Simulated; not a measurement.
**HfRu: distorted cells**

These are results of DFT PBE, scalar-relativistic, plane waves, PAW, not measurements.

Plane waves to 420 eV, a k mesh through Γ of 12×12×12 on the computed 2-atom cell and Gaussian smearing (0.10 eV); no spin polarisation.

Reference cell:

```
Hf Ru
1.0
     3.22500    0.00000    0.00000
     0.00000    3.22500    0.00000
     0.00000    0.00000    3.22500
Hf Ru
1 1
Direct
  0.00000 0.00000 0.00000
  0.50000 0.50000 0.50000
```

Each variant moves atoms of this cell by the vectors given, if any (Å), and then applies a symmetric strain (tensor components, Cartesian axes). The reference cell isn't relaxed at this level. Energies are per atom at zero smearing, counted from the lowest variant. Pressure is positive in compression.

1. strain (xx yy zz yz xz xy, %) -4.06 -4.06 1.94 0.00 0.00 0.00
2. strain (xx yy zz yz xz xy, %) 2.63 2.63 2.63 -4.00 -4.00 -4.00; moves: Hf1 (-0.087, -0.087, -0.087); Ru2 (0.087, 0.087, 0.087)
3. strain (xx yy zz yz xz xy, %) -0.64 -0.64 -0.64 2.00 -2.00 2.00
4. no strain; moves: Ru2 (0.090, 0.000, 0.000)
5. strain (xx yy zz yz xz xy, %) -3.44 -3.44 -3.44 2.00 2.00 -2.00

```csv
result,ΔE (meV/atom),P (GPa),largest force (eV/Å)
A,96.0,20.10,0.00
B,0.0,4.87,0.62
C,25.7,9.49,0.00
D,275.2,-0.32,2.80
E,202.0,33.42,0.00
```

Q: Which variant gave which result?

A: A is 1, B is 4, C is 3, D is 2, E is 5. The pressure falls as the cell grows: from the smallest volume to the largest the variants are 5, 1, 3, 4, 2.

Spin–orbit coupling is left out, which can shift energies with elements as heavy as these.

Run times: 5 timed runs behind this (PBE single point; inputs of 2 atoms) took 7.4 to 18 s of wall time each (median 8.7 s), on one thread (processor not recorded). The program was a development build.
